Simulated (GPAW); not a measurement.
The system is Cl.

```
Cl
1.0
     3.14500   -2.25000    0.00000
     3.14500    2.25000    0.00000
     0.00000    0.00000    8.21000
Cl
4
Cartesian
  3.1450 0.5850 3.2840
  3.1450 1.6650 7.3890
  3.1450 -0.5850 4.9260
  3.1450 -1.6650 0.8210
```

```yaml
Program: GPAW 26.7.0
Task: relaxation of cell and atoms
Functional: PBEsol
Dispersion: D3(BJ)
Potentials_or_basis: PAW data sets generated in the run's folder for this functional
Cutoff: 600 eV
Basis: pw
k_mesh: 5 × 5 × 3
Occupations: fermi-dirac, width 0.05 eV
Spin: no spin polarisation
```

At the start: pressure -1.5 GPa; volume 29.05 Å³/atom.

Problem. Where does the relaxation end?

Solution. Over 24 steps the energy falls by 45.9 meV/atom and the volume is 23.63 Å³/atom (-18.7 %); space group Cmce (No. 64, to 0.05 Å).

The path:
```csv
step,energy change (eV),largest force (eV/Å),pressure (GPa),volume (Å³)
1,0.0000,0.1266,-1.52,116.19
2,-0.0042,0.1004,-1.35,115.85
3,-0.0206,0.4189,-0.54,113.50
4,-0.0354,0.6054,-0.11,111.18
5,-0.0802,0.9817,1.47,101.33
6,-0.1066,0.7168,1.16,99.67
7,-0.1377,0.0900,-0.47,99.84
8,-0.1383,0.1308,-0.23,98.07
9,-0.1399,0.1242,-0.32,98.21
10,-0.1520,0.1443,-0.79,98.00
11,-0.1618,0.1713,-0.87,96.31
12,-0.1672,0.1256,-0.42,93.63
13,-0.1685,0.0464,0.04,92.53
14,-0.1688,0.0183,0.14,92.54
15,-0.1690,0.0167,0.18,92.57
16,-0.1702,0.0587,0.32,92.73
17,-0.1725,0.1068,0.44,93.04
18,-0.1774,0.1381,0.48,93.76
19,-0.1824,0.0872,0.27,94.78
20,-0.1835,0.0504,0.12,95.02
21,-0.1838,0.0139,0.00,94.88
22,-0.1837,0.0081,-0.04,94.73
23,-0.1837,0.0104,-0.04,94.68
24,-0.1836,0.0164,-0.04,94.52
```

Final structure:
```
Cl
1.0
     3.17020   -1.90504   -0.00001
     3.17020    1.90504    0.00001
     0.00000    0.00004    7.82538
Cl
4
Direct
  0.36482 0.63518 0.38721
  0.13515 0.86485 0.88721
  0.63518 0.36482 0.61279
  0.86485 0.13515 0.11279
```

Caveat: the real-space grid changes only in steps as the cell moves; the volume moved by over 15 % at a fixed basis, so the end points are rough.

Timing: the PBEsol+D3(BJ) cell relaxation behind this (4 atoms in its input) took 8.2 min (wall time) on one thread of Intel Xeon 6975P-C (Granite Rapids). The host was shared, so the time is rough.
